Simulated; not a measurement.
Crystal: LiCu2P2.

```
Cu P Li
1.0
    -1.94350    1.94350    4.77500
     1.94350   -1.94350    4.77500
     1.94350    1.94350   -4.77500
Cu P Li
2 2 1
Direct
  0.25000 0.75000 0.50000
  0.75000 0.25000 0.50000
  0.61200 0.61200 0.00000
  0.38800 0.38800 0.00000
  0.00000 0.00000 0.00000
```

Base run:

| Property | Result |
| --- | --- |
| Program | unnamed code |
| Functional | RPBE |
| Potentials or basis | built-in PAW |
| Cutoff | 420 eV (not typed: the program's choice for these potentials) |
| k mesh | 10 × 10 × 10 |
| Occupations | gaussian, width 0.05 eV |
| Spin | no spin polarisation |

Its results: band gap on the k mesh none (metal or under the smearing width); pressure 2.8 GPa; largest force 0.155 eV/Å.

The run is repeated on the same cell with these changes: functional from RPBE to PBE; occupations from gaussian, width 0.05 eV to gaussian, width 0.02 eV. What comes out?

Band gap on the k mesh none (metal or under the smearing width); pressure 0.2 GPa; largest force 0.275 eV/Å.

Caveats: the PAW data sets come from PBE, with cores solved anew for the run's functional, which leaves a small shift of forces and pressure (some runs).

Wall times with 5 atoms in the input: RPBE single point, 10 s; PBE single point, 15 s. They ran on one thread of Intel Xeon at 2.3 GHz. Launch command: `dft run input.yaml --threads 1 --pin off --max-ram 3584MiB --backend cpu --events-out ev --progress --plain --runs-dir out`. This isn't a like-for-like benchmark. The hosts were shared, and the program was a development build.
